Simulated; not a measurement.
LiNbO$_{3}$: generalised stacking fault

Level of theory: DFT r2SCAN, scalar-relativistic, plane waves, PAW. The runs took a 500 eV cutoff, a Γ-centred 5×5×3 mesh and Gaussian smearing (0.05 eV). No spin polarisation. Energies are free energies at this smearing, counted from the undisturbed cell; pressure is positive in compression.

Reference structure (relaxed at this level; this form isn't the usual structure):

```
Li Nb O
1.0
    -5.20901    0.00000    0.00000
    -2.60451   -4.51114    0.00000
    -2.60451   -1.50371    9.47731
Li Nb O
4 4 12
Direct
  0.32166 0.32166 0.95087
  0.82166 0.82166 0.45087
  0.17834 0.17834 0.38083
  0.67834 0.67834 0.88083
  0.42811 0.42811 0.63152
  0.92811 0.92811 0.13152
  0.07189 0.07189 0.70018
  0.57189 0.57189 0.20018
  0.58938 0.84893 0.28251
  0.08938 0.34893 0.78251
  0.19503 0.58938 0.28251
  0.69503 0.08938 0.78251
  0.84893 0.19503 0.28251
  0.34893 0.69503 0.78251
  0.91062 0.65107 0.04919
  0.41062 0.15107 0.54919
  0.30497 0.91062 0.04919
  0.80497 0.41062 0.54919
  0.65107 0.30497 0.04919
  0.15107 0.80497 0.54919
```

The cut lies on the cell's a–b face, a (0 0 -1) plane (indices in the standard cell, whose axes needn't be the Cartesian ones shown) of area 23.50 Å², between layers 0.93 Å apart. Vector c is tilted by f times 1·a + 0·b (length 5.209 Å) with the atoms' Cartesian places fixed: one unrelaxed fault a cell.

| f | γ (mJ/m²) |
| --- | --- |
| 0.0000 | 0 |
| 0.1000 | 129 |
| 0.2000 | 457 |
| 0.4000 | 1626 |
| 0.8000 | 2079 |

(1) Predict the gap on the mesh (eV) at each point.

Results:

(1)
| f | gap on the mesh (eV) |
| --- | --- |
| 0.0000 | 4.49 |
| 0.1000 | 4.43 |
| 0.2000 | 4.30 |
| 0.4000 | 4.09 |
| 0.8000 | 4.38 |

Cost: 5 runs of about 11 core-minutes in all, on Arm Neoverse V2 (shared hosts).